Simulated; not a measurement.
Input file:

```yaml
crystal:
  lattice:
    - [7.2700394428, 0.0, 0.0]
    - [-3.6350197214, 6.296038844, 0.0]
    - [0.0, 0.0, 24.057608756]
  atoms:
    - { symbol: S, position: [0.3333333333, 0.1666666667, 0.3325351277] }
    - { symbol: S, position: [0.3333333333, 0.6666666667, 0.3325351277] }
    - { symbol: S, position: [0.8333333333, 0.1666666667, 0.3325351277] }
    - { symbol: S, position: [0.8333333333, 0.6666666667, 0.3325351277] }
    - { symbol: Zr, position: [0.0, 0.0, 0.3933885459] }
    - { symbol: Zr, position: [0.0, 0.5, 0.3933885459] }
    - { symbol: Zr, position: [0.5, 0.0, 0.3933885459] }
    - { symbol: Zr, position: [0.5, 0.5, 0.3933885459] }
    - { symbol: S, position: [0.1666666667, 0.3333333333, 0.4542426115] }
    - { symbol: S, position: [0.1666666667, 0.8333333333, 0.4542426115] }
    - { symbol: S, position: [0.6666666667, 0.3333333333, 0.4542426115] }
    - { symbol: S, position: [0.6666666667, 0.8333333333, 0.4542426115] }
    - { symbol: Si, position: [0.3029167438, 0.3704787636, 0.6373863331] }
    - { symbol: Cl, position: [0.1666666667, 0.3333333333, 0.5614851902] }
    - { symbol: Cl, position: [0.5488241107, 0.3138065266, 0.6317249225] }
    - { symbol: Cl, position: [0.0844498245, 0.1628208186, 0.6918472736] }
    - { symbol: Cl, position: [0.4117488343, 0.6719654366, 0.6644837893] }
basis:
  ecutwfc: 420
kpoints:
  mp_grid: { grid: [3, 3, 1] }
hamiltonian:
  xc: pbe
  dispersion: d3bj
scf:
  occupations: { method: gaussian, width: 0.05 }
output:
  forces: true
  eigenvalues: true
relax:
  adjacent_minimum: "off"
  f_tol: 0.04
  max_steps: 100
  constraints: [{ sites: [0, 1, 2, 3] }]
efield:
  axis: 3
  dipole_correction: true
  ramp_width: 0.04
```

Launched with
```bash
dft run input.yaml --threads 2 --pin off --max-ram 5120MiB --backend cpu --events-out ev --progress --plain --runs-dir out
```

Method: DFT PBE+D3(BJ), scalar-relativistic, plane waves, PAW.

Abridged output:

```
Pseudopotentials: kind: paw
Pseudopotential: S, paw, valence charge 6, recommended cutoff 420 eV (normal)
Pseudopotential: Zr, paw, valence charge 12, recommended cutoff 420 eV (normal)
Pseudopotential: Si, paw, valence charge 4, recommended cutoff 420 eV (normal)
Pseudopotential: Cl, paw, valence charge 7, recommended cutoff 420 eV (normal)
Functional definition: PBE
Crystal: 17 atoms, lattice volume = 1101.176 Å³
Basis set: ecut = 420 eV, 21429 PW (Γ), exchange–correlation on 100×100×324 points (8 copies of the dense FFT grid, shifted against one another)
Bands: 81, of which v1, the nominal top of the filled ones, is band 64 counted from 1 (63 counted from 0)
Symmetry: 1 space group operations
Space group: P1 (ITA 1), of the structure as read, at distance tolerance 1.0e-4 Å
k-points: 5 of 9 (time reversal used)
Initial density: superposition of atomic densities (neutral atoms: chi_scale 0, normalization atom), corrected by the library's trained network
Initial wavefunctions: pseudopotential atomic-orbital guess
Functional: x = pbe(κ = 0.804, μ = 0.21951497), c = pbe(β = 0.06672455)
SCF iter   1: F=—  HF=-28933.609262 eV  |F-HF|=—  |Δ(HF+E_count)|=         —  Δρ=8.83e-4  dr2=1.92e-2  ethr=1.77e-3  p=0.045 e·Å  D=7.48e-3 V/Å  ΔV_dip=-0.18 eV  dr2_dipole=1.72e-4  V_vac-E_F(+/−)=5.54/5.72 eV  ⟨swp⟩=8.6  Hψ=1995  notcnv=0  defer=7
efield: sawtooth ramp at fractional position 0.9922 (placed from the atoms, in the widest stretch of the axis that holds none; the zero of the levels goes with the place), width 0.0400; the density the first Hamiltonian is built on has a dipole p = 0.045 e·Å; the dipole correction subtracts the counter field D = 7.48e-3 V/Å, which shifts the + side's vacuum level by -0.18 eV against the − side's; the planar-averaged density in the ramp window peaks in size at 3.1e-5 e/Å³
SCF iter   2: F=—  HF=-28933.603934 eV  |F-HF|=—  |Δ(HF+E_count)|=   5.33e-3  Δρ=4.43e-4  dr2=3.62e-3  ethr=1.50e-5  p=0.032 e·Å  D=5.23e-3 V/Å  ΔV_dip=-0.13 eV  dr2_dipole=9.49e-5  V_vac-E_F(+/−)=5.67/5.79 eV  ⟨swp⟩=2.2  Hψ=732  notcnv=0  defer=21
SCF iter   3: F=—  HF=-28933.604890 eV  |F-HF|=—  |Δ(HF+E_count)|=   9.56e-4  Δρ=1.93e-4  dr2=1.28e-3  ethr=2.83e-6  p=0.018 e·Å  D=3.02e-3 V/Å  ΔV_dip=-0.07 eV  dr2_dipole=2.19e-5  V_vac-E_F(+/−)=5.76/5.83 eV  ⟨swp⟩=2.0  Hψ=563  notcnv=0  defer=21
SCF iter   4: F=—  HF=-28933.605127 eV  |F-HF|=—  |Δ(HF+E_count)|=   2.38e-4  Δρ=8.70e-5  dr2=2.91e-4  ethr=1.00e-6  p=0.020 e·Å  D=3.30e-3 V/Å  ΔV_dip=-0.08 eV  dr2_dipole=2.86e-5  V_vac-E_F(+/−)=5.78/5.86 eV  ⟨swp⟩=2.0  Hψ=514  notcnv=0  defer=21
SCF iter   5: F=—  HF=-28933.605103 eV  |F-HF|=—  |Δ(HF+E_count)|=   2.39e-5  Δρ=4.45e-5  dr2=8.35e-5  ethr=2.27e-7  p=0.017 e·Å  D=2.84e-3 V/Å  ΔV_dip=-0.07 eV  dr2_dipole=1.76e-5  V_vac-E_F(+/−)=5.79/5.86 eV  ⟨swp⟩=2.0  Hψ=488  notcnv=0  defer=21
SCF iter   6: F=-28933.605093 eV  HF=-28933.605099 eV  |F-HF|=5.70e-6  |Δ(HF+E_count)|=   4.49e-6  Δρ=2.34e-5  dr2=1.20e-5  ethr=3.12e-8  p=0.019 e·Å  D=3.18e-3 V/Å  ΔV_dip=-0.08 eV  dr2_dipole=1.41e-7  V_vac-E_F(+/−)=5.79/5.87 eV  ⟨swp⟩=15.8  Hψ=2036  notcnv=0
SCF 1 converged in 6 iterations: F = -28933.605093 eV  dr2 = 1.20e-5
relax step   1: F+E_penalty+E_count = -28933.60509329 eV  Δ(F+E_penalty+E_count) = +0.000e0 eV  max|allowed force component| = 1.707e0 eV/Å  Δτ_max = 0.0000 Å  (6 SCF iters, dr2 threshold 4.00e-5 eV, accepted)
Initial density: handed on by an earlier stage of this run
Initial wavefunctions: those handed on with the density
SCF iter   1: F=—  HF=-28933.872584 eV  |F-HF|=—  |Δ(HF+E_count)|=         —  Δρ=4.77e-3  dr2=1.48e-1  ethr=1.15e-4  p=0.019 e·Å  D=3.18e-3 V/Å  ΔV_dip=-0.08 eV  dr2_dipole=3.83e-4  V_vac-E_F(+/−)=5.80/5.88 eV  ⟨swp⟩=1.2  Hψ=1669  notcnv=0  defer=44
efield: sawtooth ramp at fractional position 0.9922 (handed on by an earlier solve), width 0.0400; the density the first Hamiltonian is built on has a dipole p = 0.019 e·Å; the dipole correction subtracts the counter field D = 3.18e-3 V/Å, which shifts the + side's vacuum level by -0.08 eV against the − side's; the planar-averaged density in the ramp window peaks in size at 5.6e-7 e/Å³
SCF iter   2: F=—  HF=-28933.860284 eV  |F-HF|=—  |Δ(HF+E_count)|=   1.23e-2  Δρ=2.44e-3  dr2=3.31e-2  ethr=1.15e-4  p=0.006 e·Å  D=9.44e-4 V/Å  ΔV_dip=-0.02 eV  dr2_dipole=2.49e-4  V_vac-E_F(+/−)=5.83/5.85 eV  ⟨swp⟩=2.0  Hψ=526  notcnv=0  defer=44
SCF iter   3: F=—  HF=-28933.863646 eV  |F-HF|=—  |Δ(HF+E_count)|=   3.36e-3  Δρ=6.86e-4  dr2=1.18e-2  ethr=2.59e-5  p=0.041 e·Å  D=6.76e-3 V/Å  ΔV_dip=-0.16 eV  dr2_dipole=1.16e-3  V_vac-E_F(+/−)=5.72/5.88 eV  ⟨swp⟩=2.0  Hψ=533  notcnv=0  defer=44
SCF iter   4: F=—  HF=-28933.862578 eV  |F-HF|=—  |Δ(HF+E_count)|=   1.07e-3  Δρ=2.49e-4  dr2=3.12e-3  ethr=9.22e-6  p=0.022 e·Å  D=3.69e-3 V/Å  ΔV_dip=-0.09 eV  dr2_dipole=5.26e-4  V_vac-E_F(+/−)=5.75/5.84 eV  ⟨swp⟩=2.0  Hψ=547  notcnv=0  defer=46
SCF iter   5: F=—  HF=-28933.862278 eV  |F-HF|=—  |Δ(HF+E_count)|=   3.00e-4  Δρ=8.82e-5  dr2=1.40e-4  ethr=2.44e-6  p=0.031 e·Å  D=5.09e-3 V/Å  ΔV_dip=-0.12 eV  dr2_dipole=4.53e-6  V_vac-E_F(+/−)=5.73/5.85 eV  ⟨swp⟩=2.0  Hψ=485  notcnv=0  defer=46
SCF iter   6: F=-28933.862292 eV  HF=-28933.862285 eV  |F-HF|=6.62e-6  |Δ(HF+E_count)|=   6.51e-6  Δρ=4.47e-5  dr2=1.57e-5  ethr=7.81e-8  p=0.030 e·Å  D=4.95e-3 V/Å  ΔV_dip=-0.12 eV  dr2_dipole=4.06e-7  V_vac-E_F(+/−)=5.73/5.85 eV  ⟨swp⟩=13.2  Hψ=2192  notcnv=0
SCF 2 converged in 6 iterations: F = -28933.862292 eV  dr2 = 1.57e-5
relax step   2: F+E_penalty+E_count = -28933.86229155 eV  Δ(F+E_penalty+E_count) = -2.572e-1 eV  max|allowed force component| = 4.377e-1 eV/Å  Δτ_max = 0.1902 Å  (6 SCF iters, dr2 threshold 1.00e-4 eV, accepted)
SCF iter   1: F=—  HF=-28933.959898 eV  |F-HF|=—  |Δ(HF+E_count)|=         —  Δρ=4.52e-3  dr2=1.20e-1  ethr=1.13e-3  p=0.030 e·Å  D=4.95e-3 V/Å  ΔV_dip=-0.12 eV  dr2_dipole=1.77e-3  V_vac-E_F(+/−)=5.73/5.85 eV  ⟨swp⟩=4.8  Hψ=1070  notcnv=0  defer=53
efield: sawtooth ramp at fractional position 0.9922 (handed on by an earlier solve), width 0.0400; the density the first Hamiltonian is built on has a dipole p = 0.030 e·Å; the dipole correction subtracts the counter field D = 4.95e-3 V/Å, which shifts the + side's vacuum level by -0.12 eV against the − side's; the planar-averaged density in the ramp window peaks in size at 1.9e-7 e/Å³
SCF iter   2: F=—  HF=-28933.943361 eV  |F-HF|=—  |Δ(HF+E_count)|=   1.65e-2  Δρ=2.26e-3  dr2=2.48e-2  ethr=9.36e-5  p=-0.007 e·Å  D=-1.10e-3 V/Å  ΔV_dip=0.03 eV  dr2_dipole=3.51e-4  V_vac-E_F(+/−)=5.87/5.84 eV  ⟨swp⟩=2.0  Hψ=668  notcnv=0  defer=58
SCF iter   3: F=—  HF=-28933.946000 eV  |F-HF|=—  |Δ(HF+E_count)|=   2.64e-3  Δρ=6.22e-4  dr2=1.14e-2  ethr=1.94e-5  p=0.032 e·Å  D=5.34e-3 V/Å  ΔV_dip=-0.13 eV  dr2_dipole=2.03e-3  V_vac-E_F(+/−)=5.75/5.87 eV  ⟨swp⟩=2.0  Hψ=584  notcnv=0  defer=58
   ...
SCF iter   7: F=-28934.243629 eV  HF=-28934.243629 eV  |F-HF|=4.53e-8  |Δ(HF+E_count)|=   5.94e-7  Δρ=2.74e-6  dr2=7.63e-8  ethr=7.81e-11  p=0.022 e·Å  D=3.69e-3 V/Å  ΔV_dip=-0.09 eV  dr2_dipole=1.85e-9  V_vac-E_F(+/−)=5.77/5.86 eV  ⟨swp⟩=11.2  Hψ=2159  notcnv=0
SCF 26 converged in 7 iterations: F = -28934.243629 eV  dr2 = 7.63e-8
relax step  26: F+E_penalty+E_count = -28934.24362914 eV  Δ(F+E_penalty+E_count) = -1.004e-3 eV  max|allowed force component| = 2.770e-2 eV/Å  Δτ_max = 0.0604 Å  (7 SCF iters, accepted)
SCF iter   1: F=—  HF=-28934.246246 eV  |F-HF|=—  |Δ(HF+E_count)|=         —  Δρ=1.97e-3  dr2=2.20e-2  ethr=1.70e-4  p=0.022 e·Å  D=3.69e-3 V/Å  ΔV_dip=-0.09 eV  dr2_dipole=1.26e-8  V_vac-E_F(+/−)=5.77/5.86 eV  ⟨swp⟩=4.0  Hψ=913  notcnv=0  defer=44
efield: sawtooth ramp at fractional position 0.9922 (handed on by an earlier solve), width 0.0400; the density the first Hamiltonian is built on has a dipole p = 0.022 e·Å; the dipole correction subtracts the counter field D = 3.69e-3 V/Å, which shifts the + side's vacuum level by -0.09 eV against the − side's; the planar-averaged density in the ramp window peaks in size at 3.8e-7 e/Å³
SCF iter   2: F=—  HF=-28934.243867 eV  |F-HF|=—  |Δ(HF+E_count)|=   2.38e-3  Δρ=9.89e-4  dr2=4.76e-3  ethr=1.72e-5  p=0.023 e·Å  D=3.73e-3 V/Å  ΔV_dip=-0.09 eV  dr2_dipole=2.43e-7  V_vac-E_F(+/−)=5.77/5.86 eV  ⟨swp⟩=2.0  Hψ=662  notcnv=0  defer=45
SCF iter   3: F=—  HF=-28934.244146 eV  |F-HF|=—  |Δ(HF+E_count)|=   2.80e-4  Δρ=1.58e-4  dr2=1.95e-4  ethr=3.72e-6  p=0.021 e·Å  D=3.48e-3 V/Å  ΔV_dip=-0.08 eV  dr2_dipole=1.13e-6  V_vac-E_F(+/−)=5.77/5.85 eV  ⟨swp⟩=2.0  Hψ=544  notcnv=0  defer=45
SCF iter   4: F=—  HF=-28934.244167 eV  |F-HF|=—  |Δ(HF+E_count)|=   2.11e-5  Δρ=3.43e-5  dr2=3.00e-5  ethr=1.53e-7  p=0.022 e·Å  D=3.65e-3 V/Å  ΔV_dip=-0.09 eV  dr2_dipole=3.55e-6  V_vac-E_F(+/−)=5.77/5.86 eV  ⟨swp⟩=2.0  Hψ=582  notcnv=0  defer=45
SCF iter   5: F=—  HF=-28934.244352 eV  |F-HF|=—  |Δ(HF+E_count)|=   1.85e-4  Δρ=2.10e-5  dr2=1.94e-5  ethr=2.34e-8  p=0.021 e·Å  D=3.43e-3 V/Å  ΔV_dip=-0.08 eV  dr2_dipole=3.24e-6  V_vac-E_F(+/−)=5.77/5.85 eV  ⟨swp⟩=2.0  Hψ=515  notcnv=0  defer=45
SCF iter   6: F=—  HF=-28934.244351 eV  |F-HF|=—  |Δ(HF+E_count)|=   1.01e-6  Δρ=1.04e-5  dr2=2.57e-6  ethr=1.52e-8  p=0.021 e·Å  D=3.51e-3 V/Å  ΔV_dip=-0.08 eV  dr2_dipole=2.03e-8  V_vac-E_F(+/−)=5.77/5.86 eV  ⟨swp⟩=2.0  Hψ=484  notcnv=0  defer=45
SCF iter   7: F=—  HF=-28934.244351 eV  |F-HF|=—  |Δ(HF+E_count)|=   1.45e-7  Δρ=3.71e-6  dr2=2.70e-7  ethr=2.01e-9  p=0.021 e·Å  D=3.51e-3 V/Å  ΔV_dip=-0.08 eV  dr2_dipole=2.94e-8  V_vac-E_F(+/−)=5.77/5.86 eV  ⟨swp⟩=2.0  Hψ=557  notcnv=0  defer=45
SCF iter   8: F=-28934.244351 eV  HF=-28934.244351 eV  |F-HF|=4.02e-9  |Δ(HF+E_count)|=   4.28e-8  Δρ=1.14e-6  dr2=2.05e-8  ethr=7.81e-11  p=0.021 e·Å  D=3.52e-3 V/Å  ΔV_dip=-0.08 eV  dr2_dipole=9.58e-10  V_vac-E_F(+/−)=5.77/5.86 eV  ⟨swp⟩=13.8  Hψ=2032  notcnv=0
SCF 27 converged in 8 iterations: F = -28934.244351 eV  dr2 = 2.05e-8
relax step  27: F+E_penalty+E_count = -28934.24435122 eV  Δ(F+E_penalty+E_count) = -7.221e-4 eV  max|allowed force component| = 3.061e-2 eV/Å  Δτ_max = 0.0867 Å  (8 SCF iters, accepted)
SCF iter   1: F=—  HF=-28934.245379 eV  |F-HF|=—  |Δ(HF+E_count)|=         —  Δρ=1.38e-3  dr2=1.06e-2  ethr=8.82e-5  p=0.021 e·Å  D=3.52e-3 V/Å  ΔV_dip=-0.08 eV  dr2_dipole=1.57e-9  V_vac-E_F(+/−)=5.77/5.86 eV  ⟨swp⟩=4.0  Hψ=910  notcnv=0  defer=42
efield: sawtooth ramp at fractional position 0.9922 (handed on by an earlier solve), width 0.0400; the density the first Hamiltonian is built on has a dipole p = 0.021 e·Å; the dipole correction subtracts the counter field D = 3.52e-3 V/Å, which shifts the + side's vacuum level by -0.08 eV against the − side's; the planar-averaged density in the ramp window peaks in size at 3.4e-7 e/Å³
SCF iter   2: F=—  HF=-28934.244123 eV  |F-HF|=—  |Δ(HF+E_count)|=   1.26e-3  Δρ=6.88e-4  dr2=2.29e-3  ethr=8.25e-6  p=0.022 e·Å  D=3.57e-3 V/Å  ΔV_dip=-0.09 eV  dr2_dipole=3.48e-8  V_vac-E_F(+/−)=5.77/5.86 eV  ⟨swp⟩=2.0  Hψ=661  notcnv=0  defer=42
SCF iter   3: F=—  HF=-28934.244188 eV  |F-HF|=—  |Δ(HF+E_count)|=   6.52e-5  Δρ=1.10e-4  dr2=1.57e-4  ethr=1.79e-6  p=0.021 e·Å  D=3.43e-3 V/Å  ΔV_dip=-0.08 eV  dr2_dipole=7.41e-6  V_vac-E_F(+/−)=5.77/5.86 eV  ⟨swp⟩=2.0  Hψ=548  notcnv=0  defer=42
SCF iter   4: F=—  HF=-28934.244196 eV  |F-HF|=—  |Δ(HF+E_count)|=   7.52e-6  Δρ=4.47e-5  dr2=1.15e-4  ethr=1.23e-7  p=0.019 e·Å  D=3.09e-3 V/Å  ΔV_dip=-0.07 eV  dr2_dipole=1.90e-5  V_vac-E_F(+/−)=5.78/5.85 eV  ⟨swp⟩=2.0  Hψ=576  notcnv=0  defer=42
SCF iter   5: F=—  HF=-28934.244187 eV  |F-HF|=—  |Δ(HF+E_count)|=   9.05e-6  Δρ=1.76e-5  dr2=3.04e-6  ethr=8.95e-8  p=0.020 e·Å  D=3.34e-3 V/Å  ΔV_dip=-0.08 eV  dr2_dipole=2.11e-7  V_vac-E_F(+/−)=5.78/5.86 eV  ⟨swp⟩=2.0  Hψ=487  notcnv=0  defer=42
SCF iter   6: F=—  HF=-28934.244411 eV  |F-HF|=—  |Δ(HF+E_count)|=   2.24e-4  Δρ=7.87e-6  dr2=1.31e-6  ethr=2.37e-9  p=0.020 e·Å  D=3.30e-3 V/Å  ΔV_dip=-0.08 eV  dr2_dipole=5.00e-8  V_vac-E_F(+/−)=5.78/5.86 eV  ⟨swp⟩=2.0  Hψ=585  notcnv=0  defer=42
SCF iter   7: F=-28934.244411 eV  HF=-28934.244411 eV  |F-HF|=2.69e-8  |Δ(HF+E_count)|=   4.26e-8  Δρ=2.05e-6  dr2=4.92e-8  ethr=7.81e-11  p=0.020 e·Å  D=3.31e-3 V/Å  ΔV_dip=-0.08 eV  dr2_dipole=2.88e-10  V_vac-E_F(+/−)=5.78/5.86 eV  ⟨swp⟩=12.0  Hψ=2129  notcnv=0
SCF 28 converged in 7 iterations: F = -28934.244411 eV  dr2 = 4.92e-8
relax step  28: F+E_penalty+E_count = -28934.24441144 eV  Δ(F+E_penalty+E_count) = -6.021e-5 eV  max|allowed force component| = 2.492e-2 eV/Å  Δτ_max = 0.0668 Å  (7 SCF iters, accepted)
SCF converged after 7 iterations
Free energy (F): -28934.244411 eV
Harris-Foulkes:  -28934.244411 eV  (|F-HF|=2.69e-8)
Internal energy: -28934.244411 eV  (E = F + TS)
E sigma→0 (E₀):  -28934.244411 eV
Fermi energy:    -1.528635 eV
Dipole field:    D = 0.003318 V/Å  (p = 0.020189 e·Å, saw-weighted, corrected)
Work function:   Φ+ = 5.7764 eV   Φ− = 5.8562 eV
Levels:          The Fermi level and band energies are counted from a zero that moves with the ramp; work functions are not
--- Per-component energies (eV) ---
  E_band       = -1795.412893
  E_kinetic    = 2874.944267
  E_local      = -61990.623825  (includes V_loc(G=0)·N_el)
  E_nonlocal   = 676.232051
  E_hartree    = 29495.911543
  E_xc         = -1910.743297
  E_vxc        = -2001.952747  (∫ρ·V_xc dr)
  E_paw        = -19765.010936  (= ΣΔE_a)
  E_vpaw       = -346.475191  (= ΣTr[D̂ρ^β])
  E_aug_tail   = 0.000475  (compensation charges beyond the density's cutoff)
  E_efield     = 0.000033  (sawtooth field / dipole correction)
  E_vefield    = 0.654592  (∫n·V_field dr)
  E_ewald      = 21688.822119
  E_disp       = -3.776842  (pairwise vdW)
  E_smearing   =  0.000000  (= −TS)
--- Forces (eV/Å), atoms counted from 1 ---
  atom   1  S      0.02153166    -0.01452383     0.00352555
  atom   2  S     -0.00989671     0.02277608     0.00372676
  atom   3  S     -0.01382552    -0.00865460     0.00940249
  atom   4  S      0.01385796     0.00443567    -0.02536836
  atom   5  Zr     0.00330771    -0.00147775    -0.00231650
  atom   6  Zr    -0.00461954     0.00138974    -0.00702061
  atom   7  Zr    -0.00307163     0.00536870    -0.01020332
  atom   8  Zr    -0.00092739    -0.00659524     0.01952519
  atom   9  S      0.00167180    -0.00250172    -0.00242112
  atom  10  S     -0.00236242     0.00210454     0.00343829
  atom  11  S     -0.00604733     0.00402226    -0.00135033
  atom  12  S     -0.00129842    -0.00795476     0.00425693
  atom  13  Si    -0.02177248    -0.02062954     0.00523798
  atom  14  Cl     0.01812458    -0.00158916    -0.00706412
  atom  15  Cl    -0.02036414     0.02492040     0.00799979
  atom  16  Cl     0.01309503     0.00179998    -0.00136420
  atom  17  Cl     0.01273622    -0.00289465     0.00000915
--- Band table (eV; the first three rows and the last of 5) ---
  k-point 0: bands = ["-50.9087", "-50.8900", "-50.8845", "-50.8836", "-29.1031", "-29.1027", "-29.1022", "-28.9816", "-28.9200", "-28.9150", "-28.9142", "-28.8808", "-28.8804", "-28.8772", "-28.8171", "-28.8171", "-18.1632", "-16.9983", "-16.9890", "-16.9693", "-14.5427", "-13.7036", "-13.6857", "-13.6853", "-13.3853", "-13.1451", "-13.1321", "-13.1318", "-9.6565", "-6.9208", "-6.8854", "-6.8798", "-6.3816", "-6.3814", "-6.3785", "-5.9393", "-5.0691", "-5.0668", "-4.8604", "-4.7713", "-4.7684", "-4.7678", "-4.6831", "-4.6827", "-4.6152", "-4.6098", "-4.4940", "-4.4931", "-4.4897", "-4.3713", "-4.3698", "-4.3688", "-3.9109", "-3.9058", "-3.8580", "-3.2698", "-3.2277", "-3.2270", "-2.9865", " ...
  k-point 1: bands = ["-50.9039", "-50.8924", "-50.8867", "-50.8839", "-29.0663", "-29.0646", "-29.0334", "-28.9659", "-28.9329", "-28.9233", "-28.9191", "-28.9147", "-28.9121", "-28.8899", "-28.8640", "-28.8327", "-18.1518", "-17.0230", "-16.9907", "-16.9630", "-14.2657", "-13.7561", "-13.5685", "-13.5572", "-13.4207", "-13.3888", "-13.2840", "-13.2757", "-9.5835", "-6.9865", "-6.8548", "-6.8378", "-5.9297", "-5.9179", "-5.7530", "-5.6127", "-5.2617", "-5.2468", "-5.1785", "-5.1543", "-4.9185", "-4.8861", "-4.7872", "-4.6841", "-4.6568", "-4.5324", "-4.4355", "-4.4266", "-4.4048", "-4.3798", "-4.1650", "-4.1438", "-3.9814", "-3.9395", "-3.8943", "-3.8645", "-3.8287", "-3.4769", "-3.2225", " ...
  k-point 2: bands = ["-50.9038", "-50.8928", "-50.8858", "-50.8845", "-29.0659", "-29.0650", "-29.0334", "-28.9659", "-28.9330", "-28.9229", "-28.9195", "-28.9142", "-28.9125", "-28.8899", "-28.8640", "-28.8328", "-18.1519", "-17.0157", "-16.9989", "-16.9620", "-14.2656", "-13.7557", "-13.5689", "-13.5569", "-13.4209", "-13.3891", "-13.2842", "-13.2755", "-9.5841", "-6.9854", "-6.8519", "-6.8411", "-5.9300", "-5.9174", "-5.7533", "-5.6127", "-5.2622", "-5.2461", "-5.1802", "-5.1519", "-4.9209", "-4.8842", "-4.7844", "-4.6822", "-4.6602", "-4.5317", "-4.4364", "-4.4260", "-4.4047", "-4.3794", "-4.1653", "-4.1451", "-3.9808", "-3.9377", "-3.8960", "-3.8623", "-3.8322", "-3.4774", "-3.2225", " ...
  k-point 4: bands = ["-50.9039", "-50.8923", "-50.8869", "-50.8838", "-29.0663", "-29.0646", "-29.0334", "-28.9659", "-28.9328", "-28.9235", "-28.9189", "-28.9148", "-28.9120", "-28.8899", "-28.8640", "-28.8327", "-18.1518", "-17.0227", "-16.9913", "-16.9627", "-14.2657", "-13.7562", "-13.5689", "-13.5569", "-13.4207", "-13.3886", "-13.2843", "-13.2755", "-9.5834", "-6.9890", "-6.8540", "-6.8357", "-5.9299", "-5.9176", "-5.7532", "-5.6129", "-5.2612", "-5.2464", "-5.1786", "-5.1552", "-4.9199", "-4.8845", "-4.7876", "-4.6824", "-4.6595", "-4.5327", "-4.4355", "-4.4266", "-4.4049", "-4.3799", "-4.1647", "-4.1431", "-3.9817", "-3.9390", "-3.8962", "-3.8627", "-3.8282", "-3.4768", "-3.2230", " ...
--- Relaxed structure (28 steps of the walk, 28 accepted, 0 SCFs on fresh bases) ---
  F+E_penalty+E_count = -28934.24441144 eV   max|allowed force component| = 2.492e-2 eV/Å
  atoms:
    - { symbol: S, position: [0.33333333, 0.16666666, 0.33253512] }
    - { symbol: S, position: [0.33333333, 0.66666666, 0.33253512] }
    - { symbol: S, position: [0.83333333, 0.16666666, 0.33253512] }
    - { symbol: S, position: [0.83333333, 0.66666666, 0.33253512] }
    - { symbol: Zr, position: [7.52823462e-5, 5.15665412e-5, 0.39335757] }
    - { symbol: Zr, position: [-5.87780541e-5, 0.49983811, 0.39344488] }
    - { symbol: Zr, position: [0.50011312, -3.66022053e-5, 0.39360900] }
    - { symbol: Zr, position: [0.50034330, 0.50028309, 0.39312341] }
    - { symbol: S, position: [0.16690858, 0.33345473, 0.45372070] }
    - { symbol: S, position: [0.16649452, 0.83287117, 0.45428368] }
    - { symbol: S, position: [0.66644676, 0.33355317, 0.45428451] }
    - { symbol: S, position: [0.66726158, 0.83361630, 0.45426296] }
    - { symbol: Si, position: [0.16555772, 0.33278515, 0.61210871] }
    - { symbol: Cl, position: [-0.13693162, 0.22206569, 0.58454396] }
    - { symbol: Cl, position: [0.27582971, 0.14078821, 0.58439853] }
    - { symbol: Cl, position: [0.16528279, 0.33330498, 0.69672854] }
    - { symbol: Cl, position: [0.35602526, 0.63470731, 0.58415390] }
```

The relaxation met its thresholds.

Time: 15 min on 2 threads of Arm Neoverse V1, with other jobs on the host, peak memory 1.6 GiB.